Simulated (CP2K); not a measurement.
# AlAs (F-43m) in CP2K: equation of state

How stiff is AlAs in PBE, and what volume does it want? The cell is scaled to several volumes.

All numbers are computed with CP2K 2026.2; they aren't measurements. Logs are shortened: lines on timing, memory, paths and dates and some standing lists are left out, and cuts for length are marked.

**1. The crystal as given**

Symmetry: F-43m, No. 216, cubic system. Conventional cell: a = 5.661 Å, b = 5.661 Å, c = 5.661 Å, α = 90.00°, β = 90.00°, γ = 90.00°. Around As (site symmetry -43m) lie 4 Al at 2.45 Å. Al (site symmetry -43m) has 4 As at 2.45 Å as nearest neighbours.

**2. Single point, PBE, 22.67 Å³/atom**

File alas_eos.inp:

```
&GLOBAL
  PROJECT alas_eos
  RUN_TYPE ENERGY_FORCE
  PRINT_LEVEL LOW
&END GLOBAL
&FORCE_EVAL
  METHOD QS
  STRESS_TENSOR ANALYTICAL
  &DFT
    BASIS_SET_FILE_NAME BASIS_MOLOPT_UZH
    POTENTIAL_FILE_NAME POTENTIAL_UZH
    &MGRID
      CUTOFF 450
      REL_CUTOFF 60
      NGRIDS 5
    &END MGRID
    &QS
      METHOD GPW
      EPS_DEFAULT 1.0E-10
    &END QS
    &KPOINTS
      SCHEME MONKHORST-PACK 8 8 8
      GAMMA_CENTERED T
      SYMMETRY T
      SYMMETRY_BACKEND SPGLIB
    &END KPOINTS
    &SCF
      SCF_GUESS ATOMIC
      EPS_SCF 1.0E-6
      MAX_SCF 100
      ADDED_MOS 10
      CHOLESKY OFF
      EPS_EIGVAL 1.0E-7
      &DIAGONALIZATION ON
        ALGORITHM STANDARD
      &END DIAGONALIZATION
      &MIXING ON
        METHOD BROYDEN_MIXING
        ALPHA 0.4
        BETA 1.5
        NBUFFER 8
      &END MIXING
      &SMEAR ON
        METHOD FERMI_DIRAC
        ELECTRONIC_TEMPERATURE [K] 580.226
      &END SMEAR
    &END SCF
    &XC
      &XC_FUNCTIONAL PBE
      &END XC_FUNCTIONAL
    &END XC
    &PRINT
      &KPOINTS ON
      &END KPOINTS
      &MULLIKEN ON
      &END MULLIKEN
      &MO ON
        ENERGIES T
        OCCUPATION_NUMBERS T
        &EACH
          QS_SCF 0
        &END EACH
        ADD_LAST NUMERIC
      &END MO
    &END PRINT
  &END DFT
  &SUBSYS
    &CELL
      ABC 4.0027900669 4.0027900670 4.0027900669
      ALPHA_BETA_GAMMA 59.9999999999 59.9999999994 59.9999999997
      PERIODIC XYZ
    &END CELL
    &COORD
      SCALED
      As  0.7500000000 0.7500000000 0.7500000000
      Al  0.0000000000 0.0000000000 0.0000000000
    &END COORD
    &KIND As
      BASIS_SET TZVP-MOLOPT-PBE-GTH-q5
      POTENTIAL GTH-PBE-q5
    &END KIND
    &KIND Al
      BASIS_SET TZVP-MOLOPT-PBE-GTH-q3
      POTENTIAL GTH-PBE-q3
    &END KIND
    &PRINT
      &ATOMIC_COORDINATES ON
      &END ATOMIC_COORDINATES
      &CELL ON
      &END CELL
    &END PRINT
  &END SUBSYS
  &PRINT
    &FORCES ON
    &END FORCES
    &STRESS_TENSOR ON
    &END STRESS_TENSOR
  &END PRINT
&END FORCE_EVAL
```

Potentials or basis: POTENTIAL_UZH As GTH-PBE-q5, Al GTH-PBE-q3; TZVP-MOLOPT-PBE-GTH basis.

Launch:

```sh
$ OMP_NUM_THREADS=1 cp2k.psmp -i alas_eos.inp -o alas_eos.out
```

alas_eos.out:

```text

 CP2K| version string:                                       CP2K version 2026.2
 CP2K| Input file name                                              alas_eos.inp

 GLOBAL| Force Environment number                                              1
 GLOBAL| Basis set file name                                    BASIS_MOLOPT_UZH
 GLOBAL| Potential file name                                       POTENTIAL_UZH
 GLOBAL| MM Potential file name                                     MM_POTENTIAL
 GLOBAL| Coordinate file name                                      __STD_INPUT__
 GLOBAL| Method name                                                        CP2K
 GLOBAL| Project name                                                   alas_eos
 GLOBAL| Run type                                                   ENERGY_FORCE
 GLOBAL| FFT library                                                       FFTW3
[... 8 lines left out ...]
 GLOBAL| CPU model name                                                  UNKNOWN

 CELL| Volume [angstrom^3]:                                            45.349598
 CELL| Vector a [angstrom]:       4.003     0.000     0.000   |a| =     4.002790
 CELL| Vector b [angstrom]:       2.001     3.467     0.000   |b| =     4.002790
 CELL| Vector c [angstrom]:       2.001     1.156     3.268   |c| =     4.002790
 CELL| Angle (b,c), alpha [degree]:                                    60.000000
 CELL| Angle (a,c), beta  [degree]:                                    60.000000
 CELL| Angle (a,b), gamma [degree]:                                    60.000000
 CELL| Numerically orthorhombic:                                              NO
 CELL| Periodicity                                                           XYZ

 CELL_REF| Volume [angstrom^3]:                                        45.349598
 CELL_REF| Vector a [angstrom     4.003     0.000     0.000   |a| =     4.002790
 CELL_REF| Vector b [angstrom     2.001     3.467     0.000   |b| =     4.002790
 CELL_REF| Vector c [angstrom     2.001     1.156     3.268   |c| =     4.002790
 CELL_REF| Angle (b,c), alpha [degree]:                                60.000000
 CELL_REF| Angle (a,c), beta  [degree]:                                60.000000
 CELL_REF| Angle (a,b), gamma [degree]:                                60.000000
 CELL_REF| Numerically orthorhombic:                                          NO
 CELL_REF| Periodicity                                                       XYZ
[... 9 lines left out ...]
 TOTAL NUMBERS AND MAXIMUM NUMBERS

  Total number of            - Atomic kinds:                                   2
                             - Atoms:                                          2
                             - Shell sets:                                     2
                             - Shells:                                        14
                             - Primitive Cartesian functions:                  8
                             - Cartesian basis functions:                     36
                             - Spherical basis functions:                     34

  Maximum angular momentum of- Orbital basis functions:                        2
                             - Local part of the GTH pseudopotential:          0
                             - Non-local part of the GTH pseudopotential:      4

 MODULE QUICKSTEP: ATOMIC COORDINATES IN ANGSTROM

   Atom Kind Element         X             Y             Z       Z(eff)     Mass
      1    1 As   33      6.004185      3.466518      2.451198   5.0000  74.9216
      2    2 Al   13      0.000000      0.000000      0.000000   3.0000  26.9815

 SCF PARAMETERS         Density guess:                                    ATOMIC
                        --------------------------------------------------------
                        max_scf:                                             100
                        max_scf_history:                                       0
                        max_diis:                                              4
[... 5 lines left out ...]
                        --------------------------------------------------------
                        level_shift [a.u.]:                             0.000000
                        added MOs                                        10    0
                        --------------------------------------------------------
                        Mixing method:                            BROYDEN_MIXING
[... 11 lines left out ...]
 *******************************************************************************
 BRILLOUIN| K-point scheme                                        Monkhorst-Pack
 BRILLOUIN| K-Point grid                                             8    8    8
 BRILLOUIN| Gamma-centered k-point mesh                                     ON
 BRILLOUIN| K-point symmetry accuracy                               0.100000E-05
[... 37 lines left out ...]
     8 Broy./Diag. 0.40E+00    1.5     0.00063429        -8.4180749987 -2.13E-03
     9 Broy./Diag. 0.40E+00    1.5     0.00010961        -8.4183735009 -2.99E-04
    10 Broy./Diag. 0.40E+00    1.5     0.00008934        -8.4184233754 -4.99E-05
    11 Broy./Diag. 0.40E+00    1.5     0.00001027        -8.4183747215  4.87E-05
    12 Broy./Diag. 0.40E+00    1.5     0.00000278        -8.4183516171  2.31E-05
    13 Broy./Diag. 0.40E+00    1.5     0.00000291        -8.4183501615  1.46E-06
    14 Broy./Diag. 0.40E+00    1.5     0.00000075        -8.4183500974  6.42E-08

  *** SCF run converged in    14 steps ***

  Electronic density on regular grids:         -8.0000000000       -0.0000000000
  Core density on regular grids:                7.9999999980       -0.0000000020
  Total charge density on r-space grids:       -0.0000000021
  Total charge density g-space grids:          -0.0000000021

  Overlap energy of the core charge distribution:               0.00000000021751
  Self energy of the core charge distribution:                -19.18893537233538
  Core Hamiltonian energy:                                      4.27032417348524
  Hartree energy:                                               8.90624010688222
  Exchange-correlation energy:                                 -2.40597900526154
  Electronic entropic energy:                                  -0.00000000035141
  Fermi energy:                                                 0.16720813224213

  Total energy:                                                -8.41835009736336
  Total energy (extrapolated to T->0):                         -8.41835009718766

 MO| EIGENVALUES AND OCCUPATION NUMBERS FOR K POINT 1
 MO|
 MO|  Index      Eigenvalue [a.u.]        Eigenvalue [eV]             Occupation
 MO|      1              -0.254752              -6.932158               2.000000
 MO|      2              -0.041636              -1.132977               2.000000
 MO|      3               0.113287               3.082694               2.000000
 MO|      4               0.113287               3.082696               2.000000
 MO|      5               0.223820               6.090445               0.000000
 MO|      6               0.320519               8.721765               0.000000
 MO|      7               0.320519               8.721772               0.000000
 MO|      8               0.452667              12.317698               0.000000
 MO|      9               0.539359              14.676703               0.000000
 MO|     10               0.539359              14.676704               0.000000
 MO|     11               0.607818              16.539578               0.000000
 MO|     12               0.718403              19.548730               0.000000
 MO|     13               0.727164              19.787134               0.000000
[... 259 lines left out ...]
 MO|      4               0.090298               2.457125               2.000000
 MO|      5               0.277077               7.539643               0.000000
 MO|      6               0.308142               8.384978               0.000000
 MO|      7               0.360097               9.798742               0.000000
 MO|      8               0.399443              10.869390               0.000000
 MO|      9               0.513378              13.969722               0.000000
 MO|     10               0.560858              15.261723               0.000000
 MO|     11               0.659769              17.953214               0.000000
 MO|     12               0.699037              19.021778               0.000000
 MO|     13               0.764502              20.803168               0.000000
 MO|     14               0.787308              21.423733               0.000000
 MO| Sum:                                                               8.000000
 MO| E(Fermi):            0.167208 a.u.          4.549965 eV
 MO| Band gap:            0.186779 a.u.          5.082518 eV

 [... the levels of further k-points ...]

 !-----------------------------------------------------------------------------!
                     Mulliken Population Analysis

 #  Atom  Element  Kind  Atomic population                           Net charge
       1     As       1          5.460681                             -0.460681
       2     Al       2          2.539319                              0.460681
 # Total charge                              8.000000                  0.000000

 !-----------------------------------------------------------------------------!

 ENERGY| Total FORCE_EVAL ( QS ) energy [hartree]             -8.418349103615393

 FORCES| Atomic forces [hartree/bohr]
 FORCES|   Atom     x               y               z               |f|
 FORCES|      1  8.19110065E-10  4.27801245E-09  3.24406179E-10   4.36778790E-09
 FORCES|      2 -5.27414160E-10 -4.11222276E-09 -2.03940848E-10   4.15091961E-09
 FORCES| Sum     2.91695905E-10  1.65789688E-10  1.20465331E-10
 FORCES| Total atomic force                                       3.56489295E-10

 STRESS| Analytical stress tensor [bar]
 STRESS|                        x                   y                   z
 STRESS|      x        2.88907466889E+04   2.11637884013E-02   7.14559232505E-03
 STRESS|      y        2.11637884013E-02   2.88907619745E+04   1.06306244747E-03
 STRESS|      z        7.14559232505E-03   1.06306244747E-03   2.88907282447E+04
 STRESS| 1/3 Trace                                             2.88907456360E+04
 STRESS| Determinant                                           2.41143884125E+13

 STRESS| Eigenvectors and eigenvalues of the analytical stress tensor [bar]
 STRESS|                        1                   2                   3
 STRESS| Eigenvalues   2.88907241861E+04   2.88907353783E+04   2.88907773438E+04
 STRESS|      x          -0.505849895305      0.637458912147      0.581172968009
 STRESS|      y           0.260169209032     -0.529612795893      0.807355107185
 STRESS|      z           0.822452348827      0.559603807841      0.102057396391
```

Run time: 25 s. Hardware: 1 thread of Arm Neoverse V1, shared host; peak memory 0.27 GiB.

What came out:

```yaml
Free_energy: -229.0749 eV
Pressure: 2.9 GPa
Band_gap_on_the_k_mesh: 1.47 eV, indirect (least direct gap 2.06 eV)
Mulliken_charges: As -0.46; Al +0.46 e
```

Caveat: Mulliken charges move with the basis; the basis of atomic orbitals isn't converged, which shifts pressures, moduli and gaps.

**3. Single point, PBE, 22.22 Å³/atom (volume scaled by 0.98)**

Changes to alas_eos.inp since step 2:

```diff
@@ -11,2 +11,3 @@
     POTENTIAL_FILE_NAME POTENTIAL_UZH
+    WFN_RESTART_FILE_NAME previous-RESTART.kp
     &MGRID
@@ -27,3 +28,3 @@
     &SCF
-      SCF_GUESS ATOMIC
+      SCF_GUESS RESTART
       EPS_SCF 1.0E-6
@@ -68,4 +69,4 @@
     &CELL
-      ABC 4.0027900669 4.0027900670 4.0027900669
-      ALPHA_BETA_GAMMA 59.9999999999 59.9999999994 59.9999999997
+      ABC 3.9759248946 3.9759248946 3.9759248945
+      ALPHA_BETA_GAMMA 59.9999999995 59.9999999996 60.0000000003
       PERIODIC XYZ
```

Potentials or basis: POTENTIAL_UZH As GTH-PBE-q5, Al GTH-PBE-q3; TZVP-MOLOPT-PBE-GTH basis.

Launch:

```sh
$ OMP_NUM_THREADS=1 cp2k.psmp -i alas_eos.inp -o alas_eos.out
```

It took 19 s on 1 thread of Arm Neoverse V1, shared host; peak memory 0.27 GiB.

The run converged. Its results:

```yaml
Free_energy: -229.0540 eV
Pressure: 4.5 GPa
Band_gap_on_the_k_mesh: 1.43 eV, indirect (least direct gap 2.22 eV)
Mulliken_charges: As -0.46; Al +0.46 e
```

Caveat: Mulliken charges move with the basis; the basis of atomic orbitals isn't converged, which shifts pressures, moduli and gaps.

**4. Single point, PBE, 23.13 Å³/atom (volume scaled by 1.02)**

Changes to alas_eos.inp since step 3:

```diff
@@ -69,4 +69,4 @@
     &CELL
-      ABC 3.9759248946 3.9759248946 3.9759248945
-      ALPHA_BETA_GAMMA 59.9999999995 59.9999999996 60.0000000003
+      ABC 4.0292993829 4.0292993830 4.0292993830
+      ALPHA_BETA_GAMMA 59.9999999997 59.9999999996 59.9999999998
       PERIODIC XYZ
```

Launch:

```sh
$ OMP_NUM_THREADS=1 cp2k.psmp -i alas_eos.inp -o alas_eos.out
```

Wall time 18 s (1 thread of Arm Neoverse V1, shared host); peak memory 0.27 GiB.

The run converged. Its results:

| Property | Result |
| --- | --- |
| Free energy | -229.0870 eV |
| Pressure | 1.4 GPa |
| Band gap on the k mesh | 1.50 eV, indirect (least direct gap 1.91 eV) |
| Mulliken charges | As -0.46; Al +0.46 e |

Caveat: Mulliken charges move with the basis; the basis of atomic orbitals isn't converged, which shifts pressures, moduli and gaps.

**5. Single point, PBE, 21.77 Å³/atom (volume scaled by 0.96)**

Changes to alas_eos.inp since step 4:

```diff
@@ -69,4 +69,4 @@
     &CELL
-      ABC 4.0292993829 4.0292993830 4.0292993830
-      ALPHA_BETA_GAMMA 59.9999999997 59.9999999996 59.9999999998
+      ABC 3.9486916776 3.9486916777 3.9486916776
+      ALPHA_BETA_GAMMA 60.0000000003 60.0000000000 60.0000000006
       PERIODIC XYZ
```

Launch:

```sh
$ OMP_NUM_THREADS=1 cp2k.psmp -i alas_eos.inp -o alas_eos.out
```

It took 21 s on 1 thread of Arm Neoverse V1, shared host; peak memory 0.27 GiB.

The run converged. Its results:

```yaml
Free_energy: -229.0231 eV
Pressure: 6.4 GPa
Band_gap_on_the_k_mesh: 1.39 eV, indirect (least direct gap 2.39 eV)
Mulliken_charges: As -0.46; Al +0.46 e
```

Caveat: Mulliken charges move with the basis; the basis of atomic orbitals isn't converged, which shifts pressures, moduli and gaps.

**6. Single point, PBE, 23.58 Å³/atom (volume scaled by 1.04)**

Changes to alas_eos.inp since step 5:

```diff
@@ -69,4 +69,4 @@
     &CELL
-      ABC 3.9486916776 3.9486916777 3.9486916776
-      ALPHA_BETA_GAMMA 60.0000000003 60.0000000000 60.0000000006
+      ABC 4.0554643978 4.0554643979 4.0554643978
+      ALPHA_BETA_GAMMA 60.0000000001 60.0000000002 60.0000000004
       PERIODIC XYZ
```

Potentials or basis: POTENTIAL_UZH As GTH-PBE-q5, Al GTH-PBE-q3; TZVP-MOLOPT-PBE-GTH basis.

Launch:

```sh
$ OMP_NUM_THREADS=1 cp2k.psmp -i alas_eos.inp -o alas_eos.out
```

It took 19 s on 1 thread of Arm Neoverse V1, shared host; peak memory 0.27 GiB.

It converged, with:

- Free energy: -229.0909 eV
- Pressure: 0.0 GPa
- Band gap on the k mesh: 1.53 eV, indirect (least direct gap 1.75 eV)
- Mulliken charges: As -0.46; Al +0.46 e

Caveat: Mulliken charges move with the basis; the basis of atomic orbitals isn't converged, which shifts pressures, moduli and gaps.

**7. Single point, PBE, 21.31 Å³/atom (volume scaled by 0.94)**

Changes to alas_eos.inp since step 6:

```diff
@@ -69,4 +69,4 @@
     &CELL
-      ABC 4.0554643978 4.0554643979 4.0554643978
-      ALPHA_BETA_GAMMA 60.0000000001 60.0000000002 60.0000000004
+      ABC 3.9210775456 3.9210775457 3.9210775457
+      ALPHA_BETA_GAMMA 60.0000000003 59.9999999991 59.9999999995
       PERIODIC XYZ
```

Launch:

```sh
$ OMP_NUM_THREADS=1 cp2k.psmp -i alas_eos.inp -o alas_eos.out
```

Wall time 23 s (1 thread of Arm Neoverse V1, shared host); peak memory 0.27 GiB.

Results (log left out):

| Property | Result |
| --- | --- |
| Free energy | -228.9814 eV |
| Pressure | 8.4 GPa |
| Band gap on the k mesh | 1.35 eV, indirect (least direct gap 2.56 eV) |
| Mulliken charges | As -0.45; Al +0.45 e |

Caveat: Mulliken charges move with the basis; the basis of atomic orbitals isn't converged, which shifts pressures, moduli and gaps.

**8. Single point, PBE, 24.04 Å³/atom (volume scaled by 1.06)**

Changes to alas_eos.inp since step 7:

```diff
@@ -69,4 +69,4 @@
     &CELL
-      ABC 3.9210775456 3.9210775457 3.9210775457
-      ALPHA_BETA_GAMMA 60.0000000003 59.9999999991 59.9999999995
+      ABC 4.0812960777 4.0812960778 4.0812960777
+      ALPHA_BETA_GAMMA 60.0000000003 59.9999999993 59.9999999997
       PERIODIC XYZ
```

Launch:

```sh
$ OMP_NUM_THREADS=1 cp2k.psmp -i alas_eos.inp -o alas_eos.out
```

It took 24 s on 1 thread of Arm Neoverse V1, shared host; peak memory 0.27 GiB.

It converged, with:

| Item | Value |
| --- | --- |
| Free energy | -229.0876 eV |
| Pressure | -1.2 GPa |
| Band gap on the k mesh | 1.56 eV, indirect (least direct gap 1.61 eV) |
| Mulliken charges | As -0.47; Al +0.47 e |

Caveat: Mulliken charges move with the basis; the basis of atomic orbitals isn't converged, which shifts pressures, moduli and gaps.

**9. Equation of state, PBE**

Potentials or basis: POTENTIAL_UZH As GTH-PBE-q5, Al GTH-PBE-q3; TZVP-MOLOPT-PBE-GTH basis.

No new run: the results of the series are fitted here.

Results:

```yaml
Equilibrium_volume: 23.59 Å³/atom
Bulk_modulus: 67 GPa
Pressure_derivative_of_the_bulk_modulus: 4.2
```

Energy against volume, from the lowest point:
```tsv
volume (Å³/atom)	energy (meV/atom)
21.314	54.79
21.768	33.91
22.221	18.49
22.675	8.01
23.128	1.99
23.582	0.00
24.035	1.66
```

Caveat: the basis of atomic orbitals isn't converged, which shifts pressures, moduli and gaps. PBE usually gives volumes a little too large and moduli too small.
